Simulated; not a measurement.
**Ir (Iridium): elastic constants**

This session takes Ir (Iridium) and sets out to get the elastic tensor.

The COD entry's cell or inner coordinates are ideal or old and differ from later refinements, so a difference from it is no clean test against experiment.

Program: an electronic-structure code. Level of theory: DFT PBE, scalar-relativistic, plane waves, PAW. These are calculated values, not measurements.

3 further runs of the same task are left out: 3 set aside as unsound or not needed.

**Experimental background.**

Iridium (fcc metal, Fm-3m): electronic spectra and dielectric response

Iridium is a face-centred cubic metal held together largely by a broad, partly filled 5d band that crosses the Fermi level, so its low-energy optical response joins free-carrier and interband parts. Reflectivity of a sputtered polycrystalline film on oxidised silicon at room temperature, analysed by Kramers–Kronig transformation and Drude–Lorentz fitting, gives a bound-charge dielectric constant at zero frequency of 48 ± 10 [3]. This excludes the Drude term and corresponds to the interband part of a calculated response. Because the crystal is cubic, the film gives the same optical information as a single crystal [3]. The interband absorption peaks include those at 1.0, 1.9, 3.1 and 4.2 eV; they are assigned to transitions from occupied to empty 5d bands with the help of a calculated density of states [3].

Valence-band photoemission on iridium powder places the d-band centre at −3.99 eV relative to the Fermi level [4]. The spectrum samples occupied states only, so a centre taken over the whole d band would lie higher.

The empty 5d states appear at the L₃ edge. The fitted white-line maximum of a powder at room temperature is at 11218.1 ± 0.1 eV [1], while the first derivative for a metal foil gives a threshold of 11215.8 eV [2]. The two mark different points of the edge and need not coincide.

For the metallic component of the 4f₇/₂ and 4f₅/₂ core levels, photoemission gives about 61.0 and 64.0 eV in an anodised Ir(Ni) film on glassy carbon [5], and 60.8 and 63.8 eV in a partly oxidised film grown by atomic layer deposition on NiO/Ni/ZrO₂/n-Si [6]. The spin-orbit splitting is 3.0 eV in both.

Sources

[1] "Spin-Orbit Coupling in Iridium-Based 5d Compounds Probed by X-ray Absorption Spectroscopy" (2012, arXiv:1205.6540)
[2] "Iridium Single Atoms to Nanoparticles: Nurturing the Local Synergy with Cobalt‐Oxide Supported Palladium Nanoparticles for Oxygen Reduction Reaction" (2024, doi:10.1002/advs.202404076)
[3] "Dielectric constants of Ir, Ru, Pt, and IrO2: Contributions from bound charges" (2006, arXiv:cond-mat/0607027)
[4] "Sub-10-nm-sized Au@AuxIr1−x metal-core/alloy-shell nanoparticles as highly durable catalysts for acidic water splitting" (2024, doi:10.1093/nsr/nwae056)
[5] "Oxygen Evolution Reaction at IrO2/Ir(Ni) Film Electrodes Prepared by Galvanic Replacement and Anodization: Effect of Precursor Ni Film Thickness" (2019, doi:10.3390/molecules24112095)
[6] "Atomically dispersed iridium catalysts on silicon photoanode for efficient photoelectrochemical water splitting" (2023, doi:10.1038/s41467-023-36335-0)

Compared below:

“Phase stability and electronic structure of iridium metal at the megabar range”, 2019, pmc:6586894 reports, for a powder of Ir: bulk modulus 339 ± 3 GPa.

The runs below are set against these values where they give the same quantity.

## Step 1: Starting point

Symmetry: Fm-3m, No. 225, cubic system. Conventional cell: a = 3.873 Å, b = 3.873 Å, c = 3.873 Å, α = 90.00°, β = 90.00°, γ = 90.00°. Ir (site symmetry m-3m) is surrounded by 12 Ir at 2.74 Å.

As a file:

```cif
data_structure
_symmetry_space_group_name_H-M 'P 1'
_symmetry_Int_Tables_number 1
_cell_length_a 2.7386
_cell_length_b 2.7386
_cell_length_c 2.7386
_cell_angle_alpha 60.000
_cell_angle_beta 60.000
_cell_angle_gamma 60.000
_cell_volume 14.52
loop_
_atom_site_label
_atom_site_type_symbol
_atom_site_fract_x
_atom_site_fract_y
_atom_site_fract_z
_atom_site_occupancy
Ir1 Ir 0.00000 0.00000 0.00000 1
```

This cell was relaxed beforehand with the same method: volume 14.52 Å³/atom, gap on the mesh none (metal).

## Step 2: Strained cells: the elastic tensor

input.yaml reads:

```yaml
crystal:
  lattice:
    - [0.0, 1.9364909054, 1.9364909054]
    - [1.9364909054, 0.0, 1.9364909054]
    - [1.9364909054, 1.9364909054, 0.0]
  atoms:
    - { symbol: Ir, position: [0.0, 0.0, 0.0] }
basis:
  ecutwfc: 420
kpoints:
  mp_grid: { grid: [20, 20, 20] }
hamiltonian:
  xc: pbe
scf:
  occupations: { method: fermi_dirac, width: 0.15 }
output:
  forces: true
  stress: true
  eigenvalues: true
elastic:
  mode: relaxed_ion
  amplitude: 0.005
```

Launch:

```console
$ dft run input.yaml --threads 1 --pin off --max-ram 2560MiB --backend cpu --events-out ev --progress --plain --runs-dir out
```

Output:

```text
Warning: RAYON_NUM_THREADS=1 ignored (pool sized by the plan → 1); use --threads N
Engine: dft, x86_64-unknown-linux-gnu
Pseudopotentials: kind: paw
Pseudopotential: Ir, paw, valence charge 17, recommended cutoff 420 eV (normal), Ir.paw
Functional definition: PBE
  parameter kappa = 0.804
  parameter beta = 0.06672455060314922
  exchange = pbe_x(kappa = kappa, mu = beta*pi^2/3)
  correlation = pbe_c(beta = beta)
Crystal: 1 atoms, lattice volume = 14.524 Å³
Basis set: ecut = 420 eV, 283 PW (Γ), exchange–correlation on 40×40×40 points (8 copies of the dense FFT grid, shifted against one another)
Bands: 13, of which v1, the nominal top of the filled ones, is band 9 counted from 1 (8 counted from 0)
Symmetry: 48 space group operations
Space group: Fm-3m (ITA 225), of the structure as read, at distance tolerance 2.4e-5 Å
k-points: 256 of 8000
Non-local potential: Ir, projectors of the file, l = 0: 3, l = 1: 2, l = 2: 2, l = 3: 1
PAW form: soft (Blöchl's): semilocal exchange-correlation on the pseudo side does not see the compensation charge
PAW one-centre angular grid: Ir, 590 points (default); XC on 64 Gauss nodes
Initial density: superposition of atomic densities (neutral atoms: chi_scale 0, normalization atom), corrected by the library's trained network
Initial wavefunctions: pseudopotential atomic-orbital guess
Functional: x = pbe(κ = 0.804, μ = 0.2195149727645171), c = pbe(β = 0.06672455060314922)
SCF iter   1: F=—  HF=-11935.344567 eV  |F-HF|=—  |Δ(HF+E_count)|=         —  Δρ=3.91e-3  dr2=3.02e-4  ethr=1.77e-3  ⟨swp⟩=5.0  Hψ=16091  notcnv=0
preconditioner: auto → none  [metal: Δε(μ)=0.024 eV  Ē_g=13.923 eV  σ=0.150 eV  W_gap=0.04  n_scr=0 (ndim 8)  ℏωp=29.2 eV  f_vac=0.000  D(μ)=0.93/eV (n_scr^D=14)]
SCF iter   2: F=—  HF=-11935.345305 eV  |F-HF|=—  |Δ(HF+E_count)|=   7.38e-4  Δρ=2.04e-3  dr2=8.67e-5  ethr=1.78e-6  ⟨swp⟩=2.3  Hψ=6968  notcnv=0
SCF iter   3: F=—  HF=-11935.345622 eV  |F-HF|=—  |Δ(HF+E_count)|=   3.16e-4  Δρ=4.75e-4  dr2=3.08e-5  ethr=5.10e-7  ⟨swp⟩=2.0  Hψ=4516  notcnv=0
SCF iter   4: F=—  HF=-11935.345612 eV  |F-HF|=—  |Δ(HF+E_count)|=   1.00e-5  Δρ=1.02e-4  dr2=1.20e-6  ethr=1.81e-7  ⟨swp⟩=2.4  Hψ=4685  notcnv=0
SCF iter   5: F=—  HF=-11935.345611 eV  |F-HF|=—  |Δ(HF+E_count)|=   1.31e-6  Δρ=3.62e-5  dr2=1.15e-7  ethr=7.08e-9  ⟨swp⟩=2.1  Hψ=4286  notcnv=0
SCF iter   6: F=—  HF=-11935.345611 eV  |F-HF|=—  |Δ(HF+E_count)|=   2.58e-8  Δρ=2.09e-6  dr2=5.22e-10  ethr=6.79e-10  ⟨swp⟩=2.3  Hψ=4279  notcnv=0
SCF iter   7: F=—  HF=-11935.345611 eV  |F-HF|=—  |Δ(HF+E_count)|=  1.76e-10  Δρ=6.06e-7  dr2=3.23e-11  ethr=3.07e-12  ⟨swp⟩=2.3  Hψ=5049  notcnv=0
SCF iter   8: F=—  HF=-11935.345611 eV  |F-HF|=—  |Δ(HF+E_count)|=  9.09e-12  Δρ=1.61e-7  dr2=3.02e-12  ethr=1.90e-13 (applied; sched 1.00e-12)  ⟨swp⟩=1.0  Hψ=3332  notcnv=0
SCF iter   9: F=-11935.345611 eV  HF=-11935.345611 eV  |F-HF|=0.00e0  |Δ(HF+E_count)|=    0.00e0  Δρ=2.38e-8  dr2=6.44e-14  ethr=1.00e-12  ⟨swp⟩=2.9  Hψ=11745  notcnv=0
SCF 1 converged in 9 iterations: F = -11935.345611 eV  dr2 = 6.44e-14
Crystal: 1 atoms, lattice volume = 14.378 Å³
Symmetry: 16 space group operations
k-points: 641 of 8000
Initial density: handed on by an earlier stage of this run
Initial wavefunctions: those handed on with the density
iter 1 solved again at ethr=2.75e-7 eV; its pass at ethr=3.10e-3 eV (dr2=4.68e-5 eV) is discarded
[... 1 line left out ...]
preconditioner: auto → none  [metal: Δε(μ)=0.006 eV  Ē_g=14.036 eV  σ=0.150 eV  W_gap=0.01  n_scr=0 (ndim 8)  ℏωp=29.4 eV  f_vac=0.000  D(μ)=0.91/eV (n_scr^D=14)]
[... 6 lines left out ...]
SCF 2 converged in 7 iterations: F = -11935.342943 eV  dr2 = 4.28e-15
Crystal: 1 atoms, lattice volume = 14.669 Å³
[... 2 lines left out ...]
preconditioner: auto → none  [metal: Δε(μ)=0.007 eV  Ē_g=13.800 eV  σ=0.150 eV  W_gap=0.01  n_scr=0 (ndim 8)  ℏωp=29.1 eV  f_vac=0.000  D(μ)=0.96/eV (n_scr^D=14)]
[... 5 lines left out ...]
SCF 3 converged in 6 iterations: F = -11935.343050 eV  dr2 = 4.50e-15
Crystal: 1 atoms, lattice volume = 14.596 Å³
[... 1 line left out ...]
preconditioner: auto → none  [metal: Δε(μ)=0.002 eV  Ē_g=13.860 eV  σ=0.150 eV  W_gap=0.00  n_scr=0 (ndim 8)  ℏωp=29.2 eV  f_vac=0.000  D(μ)=0.94/eV (n_scr^D=14)]
[... 4 lines left out ...]
SCF 4 converged in 5 iterations: F = -11935.344963 eV  dr2 = 1.18e-14
Crystal: 1 atoms, lattice volume = 14.451 Å³
[... 1 line left out ...]
preconditioner: auto → none  [metal: Δε(μ)=0.007 eV  Ē_g=13.981 eV  σ=0.150 eV  W_gap=0.01  n_scr=0 (ndim 8)  ℏωp=29.3 eV  f_vac=0.000  D(μ)=0.92/eV (n_scr^D=14)]
[... 3 lines left out ...]
SCF 5 converged in 4 iterations: F = -11935.344953 eV  dr2 = 1.14e-15
Crystal: 1 atoms, lattice volume = 14.523 Å³
Symmetry: 8 space group operations
k-points: 1166 of 8000
[... 2 lines left out ...]
preconditioner: auto → none  [metal: Δε(μ)=0.010 eV  Ē_g=13.919 eV  σ=0.150 eV  W_gap=0.02  n_scr=4 (ndim 8)  ℏωp=29.2 eV  f_vac=0.000  D(μ)=0.94/eV (n_scr^D=14)]
[... 7 lines left out ...]
SCF 6 converged in 8 iterations: F = -11935.344463 eV  dr2 = 7.35e-15
[... 5 lines left out ...]
SCF iter   5: F=—  HF=-11935.344463 eV  |F-HF|=—  |Δ(HF+E_count)|=  2.24e-10  Δρ=6.33e-8  dr2=1.38e-13  ethr=3.51e-14 (applied; sched 1.00e-12)  ⟨swp⟩=2.4  Hψ=24834  notcnv=0
SCF iter   6: F=-11935.344463 eV  HF=-11935.344463 eV  |F-HF|=1.82e-12  |Δ(HF+E_count)|=    0.00e0  Δρ=6.87e-9  dr2=1.98e-15  ethr=1.00e-12  ⟨swp⟩=4.0  Hψ=45151  notcnv=0
SCF 7 converged in 6 iterations: F = -11935.344463 eV  dr2 = 1.98e-15
SCF iter   1: F=—  HF=-11935.345324 eV  |F-HF|=—  |Δ(HF+E_count)|=         —  Δρ=4.13e-5  dr2=5.10e-9  ethr=1.00e-12  ⟨swp⟩=8.6  Hψ=116164  notcnv=0
preconditioner: auto → none  [metal: Δε(μ)=0.003 eV  Ē_g=13.921 eV  σ=0.150 eV  W_gap=0.01  n_scr=0 (ndim 8)  ℏωp=29.2 eV  f_vac=0.000  D(μ)=0.93/eV (n_scr^D=14)]
SCF iter   2: F=—  HF=-11935.345324 eV  |F-HF|=—  |Δ(HF+E_count)|=   3.51e-7  Δρ=2.06e-5  dr2=1.27e-9  ethr=1.00e-12  ⟨swp⟩=2.0  Hψ=27287  notcnv=0
SCF iter   3: F=—  HF=-11935.345325 eV  |F-HF|=—  |Δ(HF+E_count)|=   1.17e-7  Δρ=7.45e-8  dr2=3.46e-13  ethr=1.00e-12  ⟨swp⟩=2.0  Hψ=18100  notcnv=0
SCF iter   4: F=-11935.345325 eV  HF=-11935.345325 eV  |F-HF|=3.64e-12  |Δ(HF+E_count)|=  3.64e-12  Δρ=1.95e-8  dr2=9.86e-15  ethr=1.00e-12  ⟨swp⟩=4.0  Hψ=46216  notcnv=0
SCF 8 converged in 4 iterations: F = -11935.345325 eV  dr2 = 9.86e-15
SCF iter   1: F=—  HF=-11935.345324 eV  |F-HF|=—  |Δ(HF+E_count)|=         —  Δρ=4.13e-5  dr2=5.10e-9  ethr=1.00e-12  ⟨swp⟩=8.7  Hψ=118572  notcnv=0
SCF iter   2: F=—  HF=-11935.345324 eV  |F-HF|=—  |Δ(HF+E_count)|=   3.51e-7  Δρ=2.06e-5  dr2=1.27e-9  ethr=1.00e-12  ⟨swp⟩=2.0  Hψ=27301  notcnv=0
SCF iter   3: F=—  HF=-11935.345325 eV  |F-HF|=—  |Δ(HF+E_count)|=   1.17e-7  Δρ=7.42e-8  dr2=3.44e-13  ethr=1.00e-12  ⟨swp⟩=2.0  Hψ=18113  notcnv=0
SCF iter   4: F=-11935.345325 eV  HF=-11935.345325 eV  |F-HF|=3.64e-12  |Δ(HF+E_count)|=  3.64e-12  Δρ=1.94e-8  dr2=9.71e-15  ethr=1.00e-12  ⟨swp⟩=4.0  Hψ=46193  notcnv=0
SCF 9 converged in 4 iterations: F = -11935.345325 eV  dr2 = 9.71e-15
SCF converged after 9 iterations
Free energy (F): -11935.345611 eV
Harris-Foulkes:  -11935.345611 eV  (|F-HF|=0.00e0)
Internal energy: -11935.274053 eV  (E = F + TS)
E sigma→0 (E₀):  -11935.309832 eV
Entropy (-TS):   -0.071557 eV (-71.557 meV/atom)
Fermi energy:    24.952590 eV
--- Per-component energies (eV) ---
  E_band       = -94.614359
  E_kinetic    = 622.389242
  E_local      = -1093.832785  (includes V_loc(G=0)·N_el)
  E_nonlocal   = 72.542802
  E_hartree    = 417.966192
  E_xc         = -267.806611
  E_vxc        = -299.881243  (∫ρ·V_xc dr)
  E_paw        = -9223.328472  (= ΣΔE_a)
  E_vpaw       = -231.764822  (= ΣTr[D̂ρ^β])
  E_aug_tail   = 0.000054  (compensation charges beyond the density's cutoff)
  E_ewald      = -2463.204475
  E_smearing   = -0.071557  (= −TS)
  E_closure    = 0.000000  (closes the sum)
  Σ components = -11935.345611   (vs F -11935.345611, Δ=0.00e0)
--- Forces (eV/Å), atoms counted from 1 ---
  atom   1  Ir    -0.00000000    -0.00000000    -0.00000000
  max |Σ_I F_I| component: 1.56e-31 eV/Å
--- Stress (GPa, compression-positive) ---
       -0.005313      -0.000000      -0.000000
        0.000000      -0.005313       0.000000
       -0.000000       0.000000      -0.005313
  P = ⅓ Tr σ = -0.0053 GPa (-0.053 kbar)
--- Band table (eV; the first three rows and the last of 256) ---
  k-point 0: bands = ["-67.8075", "-24.3164", "-24.3164", "-24.3164", "14.1380", "21.2519", "21.2519", "21.2519", "23.8354", "23.8354", "38.6641", "44.0284", "44.0284"]
  k-point 1: bands = ["-67.8060", "-24.3347", "-24.3189", "-24.3189", "14.2472", "21.1936", "21.2990", "21.2990", "23.8047", "23.8047", "38.8518", "43.4922", "44.2081"]
  k-point 2: bands = ["-67.8019", "-24.3875", "-24.3262", "-24.3262", "14.5660", "21.0389", "21.4258", "21.4258", "23.7324", "23.7324", "39.3778", "42.3407", "44.7353"]
  k-point 255: bands = ["-67.7299", "-24.7921", "-24.7921", "-24.5905", "18.9600", "20.2888", "20.2888", "23.2537", "26.4151", "32.9046", "33.8332", "33.8332", "37.9898"]
--- Elastic constants: 2 strain directions × 4 members + reference (group order 48) ---
  dense FFT box of the reference and of every strained cell: 20×20×20
  strains applied: 11, 23; error gains: componentwise 1.00 (the most a stress slope's error grows in a printed constant), spectral 1.73 (1 for all six strains in a standard setting)
  C = ∂σ_k/∂η_j (tension-positive GPa; Voigt order 11 22 33 23 13 12):
       576.586    227.368    227.368      0.000      0.000      0.000
       227.368    576.586    227.368      0.000      0.000      0.000
       227.368    227.368    576.586      0.000     -0.000      0.000
        -0.000      0.000      0.000    253.085      0.000      0.000
        -0.000      0.000     -0.000     -0.000    253.085      0.000
        -0.000     -0.000     -0.000      0.000      0.000    253.085
  reference stress σ⁰ (GPa):      0.005      0.005      0.005     -0.000      0.000      0.000
  C* (energy form; C + prestress term) asymmetry max|C*_kj − C*_jk| = 5.684e-14 GPa — a small one proves nothing (zero by symmetry where the batch's group is 432, −43m or m−3m); a large one is finite-difference/SCF noise where every solve meets its electron count
  moduli (Voigt/Reuss/Hill, GPa): K = 343.77/343.77/343.77   G = 221.69/214.52/218.11   E = 540.10   ν = 0.238
  mechanically stable: yes (min eigenvalue of sym C = 253.09 GPa)
  strain η (Voigt 11):  stress-route row diagonal C_11 = 576.59 GPa, energy-path curvature d²(F+E_count+ΔE)/dδ²/Ω₀ = 576.62 GPa
    cells at ±δ against ±2δ: C21 227.44 and 227.64 GPa, apart by 0.04 % of the column's largest entry
         δ    σ_11 (GPa)             F (eV)   n_scf  n_hpsi   n_pw
    -1.000e-2      -5.9557      -11935.3429429       7  156259    295   relax 0 steps, max|allowed force component| 0.00e0 eV/Å
    -5.000e-3      -2.9262      -11935.3449527       4  127600    296   relax 0 steps, max|allowed force component| 0.00e0 eV/Å
     5.000e-3       2.8400      -11935.3449630       5  136031    302   relax 0 steps, max|allowed force component| 0.00e0 eV/Å
     1.000e-2       5.5787      -11935.3430504       6  129782    302   relax 0 steps, max|allowed force component| 0.00e0 eV/Å
  strain η (Voigt 23):  stress-route row diagonal C_44 = 253.09 GPa, energy-path curvature d²(F+E_count+ΔE)/dδ²/Ω₀ = 253.10 GPa
    cells at ±δ against ±2δ: C44 253.08 and 253.06 GPa, apart by 0.01 % of the column's largest entry
         δ    σ_23 (GPa)             F (eV)   n_scf  n_hpsi   n_pw
    -1.000e-2      -2.5306      -11935.3444634       8  290546    297   relax 0 steps, max|allowed force component| 0.00e0 eV/Å
    -5.000e-3      -1.2654      -11935.3453246       4  224175    296   relax 0 steps, max|allowed force component| 0.00e0 eV/Å
     5.000e-3       1.2654      -11935.3453246       4  221759    296   relax 0 steps, max|allowed force component| 0.00e0 eV/Å
     1.000e-2       2.5306      -11935.3444634       6  239332    297   relax 0 steps, max|allowed force component| 0.00e0 eV/Å
```

Run time: 49 s. Hardware: 1 thread of Intel Xeon Platinum 8488C (Sapphire Rapids), shared host; peak memory 0.57 GiB.

What follows for a polycrystal (Hill averages; density 21.977 g/cm³):

| quantity | value |
| --- | --- |
| bulk modulus B | 343.8 GPa |
| shear modulus G | 218.1 GPa |
| B/G | 1.58 |
| universal anisotropy index | 0.17 |
| sound speeds v_l, v_t | 5374, 3150 m/s |
| Debye temperature Θ | 426 K |

Young's modulus by Cartesian direction:

```csv
direction,E (GPa)
"(1, 0, 0)",448
"(0, 1, 0)",448
"(0, 0, 1)",448
"(1, 1, 0)",559
"(1, 0, 1)",559
"(0, 1, 1)",559
"(1, 1, 1)",610
```

## Step 3: What came out

| quantity | value |
| --- | --- |
| C11, C12, C44 (relaxed-ion) | 577, 227, 253 GPa |
| B, G, E (Hill) (relaxed-ion) | 344, 218, 540 GPa |
| Poisson ratio (relaxed-ion) | 0.24 |
| Debye temperature | 426 K |

In words: It is stable against strain: the least eigenvalue of C is 253 GPa. By Pugh's rule of thumb B/G = 1.58 (under 1.75) points to a brittle solid; Young's modulus ranges from about 448 to 610 GPa with direction. Measured bulk modulus of Ir: 339 GPa (powder; “Phase stability and electronic structure of iridium metal at the megabar range”, 2019, pmc:6586894). This calculation gives 344 GPa (+1.4 %). The run is for a static lattice at zero temperature. The runs treat Ir without spin-orbit coupling. In a metal such response values depend on mesh and smearing, which were not converged here.
